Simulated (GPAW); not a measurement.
Set up this calculation in GPAW 26.7.0, as an ASE script.

- Task: relaxation of cell and atoms
- Functional: BP86
- Potentials or basis: PAW data sets generated in the run's folder for this functional
- Cutoff: 600 eV
- Basis: pw
- k mesh: 11 × 12 × 11
- Occupations: fermi-dirac, width 0.05 eV
- Spin: no spin polarisation
- Maxiter: 150
- Optimizer: FIRE
- Fmax: 0.02 eV/Å
- Max steps: 40

The structure of Re lies in POSCAR:

```
Re
1.0
   -0.0146933100      1.9316832600      2.0038950800
    1.9591067700     -0.0023587400      1.9915605000
    1.9810694800      1.9413114100     -0.0243214500
Re
1
Direct
    0.0000000000      0.0000000000      0.0000000000
```

This isn't the form of Re at room conditions, which is hcp.

The cell isn't the ideal one: cell sheared at random, sigma 0.01, atoms nudged by 0.01 Å.

These files were run (other wordings do the same):

run.py

```python
from ase.filters import FrechetCellFilter
from ase.io import read, write
from ase.optimize import FIRE
from ase.units import Bohr
from gpaw import GPAW, PW, setup_paths
from gpaw.elf import elf_from_dft_calculation

setup_paths.insert(0, '.')

atoms = read('POSCAR')

calc = GPAW(mode=PW(600),
            xc='GGA_X_B88+GGA_C_P86',
            kpts={'size': (11, 12, 11), 'gamma': True},
            occupations={'name': 'fermi-dirac', 'width': 0.05},
            nbands=15,
            convergence={'density': 1e-05, 'energy': 1e-05},
            maxiter=150,
            txt='gpaw.txt')
atoms.calc = calc
opt = FIRE(FrechetCellFilter(atoms), trajectory='relax.traj', logfile='-')
done = opt.run(fmax=0.02, steps=40)
calc.write('gs.gpw')
write('result.traj', atoms)
print('Converged:', done)
print('Cell:', atoms.cell.cellpar().round(4))
print('Volume:', round(atoms.get_volume(), 4))
print(atoms.get_scaled_positions().round(5))

# fields on the real-space grid
write('density.cube', atoms, data=calc.get_pseudo_density() * Bohr**3)
write('potential.cube', atoms, data=calc.get_electrostatic_potential())
write('elf.cube', atoms, data=elf_from_dft_calculation(calc).data)
```

Potentials or basis: PAW data sets generated in the run's folder for this functional, pw.

Command:

```console
$ gpaw-setup -f GGA_X_B88+GGA_C_P86 Re
$ OMP_NUM_THREADS=1 python run.py
```

Results of the run:

```yaml
Relaxed_volume: 15.00 Å³/atom
Relaxed_cell: a = 2.767 Å, b = 2.776 Å, c = 2.766 Å, α = 59.88°, β = 60.03°, γ = 59.86°
Space_group_after_relaxing_to_0.05_Å: Fm-3m (No. 225)
Energy_gained_by_relaxing: 24.0 meV/atom
Ionic_steps: 24
Pressure_after_relaxing: 0.0 GPa
Band_gap_on_the_k_mesh: none (metal or under the smearing width)
```

Caveat: the real-space grid changes only in steps as the cell moves.

Wall time 21 min on 1 thread of Arm Neoverse V1 (shared host), peak memory 0.69 GiB.
